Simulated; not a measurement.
**What DFT gives for CaWO$_{4}$**

```
Ca W O
1.0
     0.00000    5.21955    0.00000
     5.21955    0.00000    0.00000
     2.60977    2.60977   -5.66325
Ca W O
2 2 8
Direct
  0.87500 0.62500 0.75000
  0.12500 0.37500 0.25000
  0.37500 0.12500 0.75000
  0.62500 0.87500 0.25000
  0.21999 0.36066 0.58272
  0.86066 0.19729 0.08272
  0.69729 0.05662 0.58272
  0.55662 0.71999 0.08272
  0.78001 0.63934 0.41728
  0.13934 0.80271 0.91728
  0.30271 0.94338 0.41728
  0.44338 0.28001 0.91728
```

Method: PBE, no spin polarisation; PAW, plane waves to 420 eV, 6×6×6 Γ-centred mesh, fermi-dirac occupations (width 0.1 eV), atoms fixed.

Problem. What is the formation energy?

Solution. -2.62 eV an atom against the elements' usual phases (free molecules for gases, crystals otherwise, with no correction for O₂ or N₂), so it is bound against them; other compounds may still compete. Relaxing would lower it.

Problem. Is the cell too large or too small?

Solution. The pressure is 13.4 GPa (compression positive), so with the atoms held at these fractions the cell would first expand; the forces are large, so a full relaxation may end otherwise. The principal stresses 12.7, 13.8, 13.8 GPa differ, so its shape would change too.

Problem. What is the band gap?

Solution. The gap is 4.51 eV, direct at the points sampled.

Problem. Where is the largest force?

Solution. The largest is on O12 (and as large on other atoms): 2.25 eV/Å, components (1.61, 0.93, -1.26). It makes 177° with the line to a nearest neighbour, W3 at 1.75 Å, pointing away from it.

Problem. What do density and ELF say about some of the short contacts?

Solution. W–O at 1.75 Å: least valence density 1.63 e/Å³ and ELF 0.36 there. Ca–O at 2.46 Å: least valence density 0.20 e/Å³ and ELF 0.06 there, a closed-shell (ionic or weak) contact. These are pseudo-fields; inside the PAW spheres they differ from the all-electron ones.

Origin: a database entry at a rescaled volume. Caveats: no spin-orbit coupling, which can shift this gap by tenths of an eV; forces this large suggest misplaced atoms in the database entry; atoms or cell far from equilibrium.

The run behind this (12 atoms in its input) took 2.7 min on one thread of Arm Neoverse V1, with a peak memory of 0.66 GiB. Command: `dft run input.yaml --threads 1 --pin off --max-ram 2560MiB --backend cpu --events-out ev --progress --plain --runs-dir out`. The host was shared with other jobs. The program was a development build.
